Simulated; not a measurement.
The system is SrAs2Pd2.

```
CELL_PARAMETERS angstrom
-2.19903 2.19903 5.15455
2.19903 -2.19903 5.15455
2.19903 2.19903 -5.15455
ATOMIC_POSITIONS crystal
Pd 0.25000 0.75000 0.50000
Pd 0.75000 0.25000 0.50000
Sr 0.00000 0.00000 0.00000
As 0.37621 0.37621 0.00000
As 0.62379 0.62379 0.00000
```

The cell is a database's computed one.

```yaml
Program: an electronic-structure code
Task: relaxation of cell and atoms
Functional: LDA
Potentials_or_basis: built-in PAW
Cutoff: "420 eV (not typed: the program's choice for these potentials)"
k_mesh: 9 × 9 × 9
Occupations: fermi-dirac, width 0.05 eV
Spin: no spin polarisation
```

At the start: volume 19.94 Å³/atom.

Q: How do energy, volume and symmetry change on relaxing?

A: It ends after 6 steps and the volume is 18.82 Å³/atom (-5.6 %); space group I4/mmm (No. 139, to 0.05 Å).

Step by step:
```
step  energy change (eV)  largest force (eV/Å)  volume (Å³)
   1              0.0000                0.3746        99.70
   2             -0.0963                0.1533        92.57
   3             -0.1059                0.0096        94.32
   4             -0.1062                0.0020        94.13
   5             -0.1062                0.0019        94.11
   6             -0.1053                0.0018        94.11
```

Final structure:
```yaml
crystal:
  lattice:
    - [-2.15673, 2.15673, 5.05823]
    - [2.15673, -2.15673, 5.05823]
    - [2.15673, 2.15673, -5.05823]
  atoms:
    - { symbol: Pd, position: [0.25000, 0.75000, 0.50000] }
    - { symbol: Pd, position: [0.75000, 0.25000, 0.50000] }
    - { symbol: Sr, position: [0.00000, 0.00000, 0.00000] }
    - { symbol: As, position: [0.37581, 0.37581, 0.00000] }
    - { symbol: As, position: [0.62419, 0.62419, 0.00000] }
```

Caveat: the plane-wave basis is chosen anew once the cell has moved, so the energies of steps on either side of that aren't comparable; the PAW data sets come from PBE, with cores solved anew for the run's functional, which leaves a small shift of forces and pressure.

The LDA cell relaxation behind this (5 atoms in its input) needed 29 s (wall time) on 2 threads of Intel Xeon Platinum 8488C (Sapphire Rapids), with a peak memory of 0.62 GiB. The command was `dft run input.yaml --threads 2 --pin off --max-ram 5632MiB --backend cpu --events-out ev --progress --plain --runs-dir out`. The host was shared, so the time is rough. The program was a development build.
